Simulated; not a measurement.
A crystal relaxed with r2SCAN has space group I-42d (No. 122) and a = 5.557 Å, c = 8.691 Å.

```
atom  site       x       y       z
  Si    4a  0.0000  0.0000  0.0000
  Xx    8d  0.2175  0.2500  0.1250
```

With r2SCAN the valence top lies at S₀–Γ (0.04 of the way from S₀) and the conduction bottom at Γ, 3.54 eV higher; the smallest vertical gap, at Γ, is 3.70 eV. HSE06 gives an indirect gap of 4.20 eV, from S₀–Γ (0.04 of the way from S₀) to Γ; the least direct gap is 4.33 eV at Γ. Meshes: r2SCAN 6×6×6, HSE06 4×4×4. r2SCAN's ε∞ is 4.8 along x and y, 4.9 along z.

Question: Which element is Xx?
A. O
B. Te
C. S
D. Se

Answer: C. Xx is S: SiS2 (started from an entry of an open crystallographic database). Si has 4 S at 2.14 Å; S has 2 Si at 2.14 Å.

Spin-unpolarised throughout; all numbers are computed.

Where an edge lies off the special points, it is a point of the mesh or the k point where a search put PBE's edge or least direct gap, reused for the other functionals, whose own edges may lie a little apart.

The meshes of the hybrids are coarse, so their gaps aren't converged to the digits shown.

Cost: 8 timed runs behind this (inputs of 6 atoms) took 5.6 s to 4 min of wall time each (median 32 s), on 2 threads of AMD EPYC 7R13 (Zen 3), plus one NVIDIA H100 GPU for 2 of the runs. The hosts were shared, so the times are rough. The program was a development build.
